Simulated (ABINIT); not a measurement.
Here is an ABINIT 10.8.3 (patched build) calculation.

File run.abi:

```
# Datasets: ground state, then fixed potential
ndtset 2

# Pseudopotentials
pp_dirpath "./"
pseudos "Nb.GGA_PBE-JTH.xml, B.GGA_PBE-JTH.xml"

# Structure
acell 3*1.0
rprim
     5.8316948206     0.0000000000     0.0000000000
    -2.9158474103     5.0503958618     0.0000000000
     0.0000000000     0.0000000000     6.2474345680
ntypat 2
znucl 41 5
natom 3
typat 1 2 2
xcart
     0.0000000000     0.0000000000     0.0000000000
     2.9158474106     1.6834652871     3.1237172840
    -0.0000000003     3.3669305747     3.1237172840

# Plane-wave basis
ecut 19.0
pawecutdg 38.0

# Exchange and correlation
ixc -497498
usekden 1
pawxcdev 0

# Bands and occupations
occopt 3
tsmear 0.05 eV

# SCF cycle
nstep 100

# Output
iomode 3
prtwf 0
prteig 0
prtebands 0
prtden1 1
prtkden1 1

# Dataset 1
kptopt1 1
ngkpt1 10 10 8
nshiftk1 1
shiftk1 0.0 0.0 0.0
nband1 14
tolvrs1 1.0e-7

# Dataset 2: bands along G-M-K-G-A-L-H-A
iscf2 -2
getden2 1
getkden2 1
nband2 20
nbdbuf2 4
tolwfr2 1.0e-11
kptopt2 -7
ndivsm2 5
prteig2 1
prtvol2 -3
kptbounds2
     0.0000000000     0.0000000000     0.0000000000
     0.5000000000     0.0000000000     0.0000000000
     0.3333333333     0.3333333333     0.0000000000
     0.0000000000     0.0000000000     0.0000000000
     0.0000000000     0.0000000000     0.5000000000
     0.5000000000     0.0000000000     0.5000000000
     0.3333333333     0.3333333333     0.5000000000
     0.0000000000     0.0000000000     0.5000000000
```

Potentials or basis: JTH PAW PBE v2.0.

Launch:

```bash
$ abinit run.abi > log 2>&1
```

Q: What does it give for the band gap on the k mesh?

A: None (metal or under the smearing width).

Q: What does it give for the pressure?

A: 4.3 GPa.

Levels at the corners of the path, in eV from the Fermi level:
| point | band 7 | band 8 | band 9 | band 10 | band 11 | band 12 |
| --- | --- | --- | --- | --- | --- | --- |
| Γ | -4.56 | -4.49 | -3.44 | 1.37 | 1.37 | 3.40 |
| M | -5.58 | -4.70 | -4.53 | 0.37 | 1.81 | 2.76 |
| K | -9.00 | -4.04 | -4.04 | 0.04 | 0.04 | 1.24 |
| Γ | -4.56 | -4.49 | -3.44 | 1.37 | 1.37 | 3.40 |
| A | -2.07 | -2.07 | -1.85 | -1.85 | -1.21 | -1.21 |
| L | -6.65 | -6.19 | -3.71 | 2.33 | 3.15 | 3.71 |
| H | -6.60 | -4.63 | -4.63 | 2.40 | 4.88 | 4.88 |
| A | -2.07 | -2.07 | -1.85 | -1.85 | -1.21 | -1.21 |

Caveat: the PAW data sets were made with another functional, which shifts forces and pressure a little; the atomic spheres overlap.

The r2SCAN band structure behind this (3 atoms in its input) took 1.9 min of wall time on one thread of Arm Neoverse V1. The host was shared with other jobs, which can slow a run.
